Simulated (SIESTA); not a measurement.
Cu3Pd:

```xyz
4
Lattice="3.6900 0.0000 0.0000 0.0000 3.6900 0.0000 0.0000 0.0000 3.6900" Properties=species:S:1:pos:R:3 pbc="T T T"
Pd    0.0000    0.0000    0.0000
Cu    1.8450    1.8450    0.0000
Cu    1.8450    0.0000    1.8450
Cu    0.0000    1.8450    1.8450
```

| Quantity | Value |
| --- | --- |
| Program | SIESTA 5.4.2 |
| Task | single point |
| Functional | PBE |
| Potentials or basis | PseudoDojo 0.4 standard (PBE files) |
| Basis | DZP (energy shift 0.003 Ry; two zetas on semicore shells) |
| Grid cutoff | 800 Ry |
| Energy shift | 0.003 Ry |
| k mesh | 7 × 7 × 7 |
| Occupations | fermi-dirac, width 0.05 eV |
| Spin | no spin polarisation |

On this cell: pressure 4.4 GPa; largest force zero by symmetry; band gap on the k mesh none (metal or under the smearing width).

The same run follows on a disturbed copy (atoms moved at random, drawn with an rms of 0.05 Å):

```
Pd Cu
1.0
     3.69000    0.00000    0.00000
     0.00000    3.69000    0.00000
     0.00000    0.00000    3.69000
Pd Cu
1 3
Direct
  0.99602 0.00805 0.00156
  0.50065 0.50391 0.00011
  0.48824 0.99685 0.49479
  0.99401 0.48020 0.49675
```

What changes?

The energy (extrapolated to zero smearing) moves by +11.3 meV/atom; pressure 4.9 GPa; largest force 0.771 eV/Å; band gap on the k mesh none (metal or under the smearing width).

Forces on the atoms (eV/Å):
```
Pd  -0.061 -0.679 -0.256
Cu  -0.164  0.041 -0.095
Cu   0.210 -0.115  0.197
Cu   0.013  0.755  0.154
```

Stress tensor (GPa, compression positive):
```
 4.67 -0.16  0.09
-0.16  4.87  0.22
 0.09  0.22  5.21
```

Caveats: short orbitals over semicore shells can move pressures by several GPa; the basis of atomic orbitals isn't converged, which shifts pressures, moduli and gaps.

Time and hardware: of two timed runs behind this (PBE single point; inputs of 4 atoms), the shorter took 99 s of wall time and the longer 2 min, on one thread of Arm Neoverse V1 or Intel Xeon Platinum 8488C (Sapphire Rapids). Launch command of the longer: `siesta < Cu3Pd.fdf > Cu3Pd.out 2>&1`. The hosts were shared, so the times are rough.
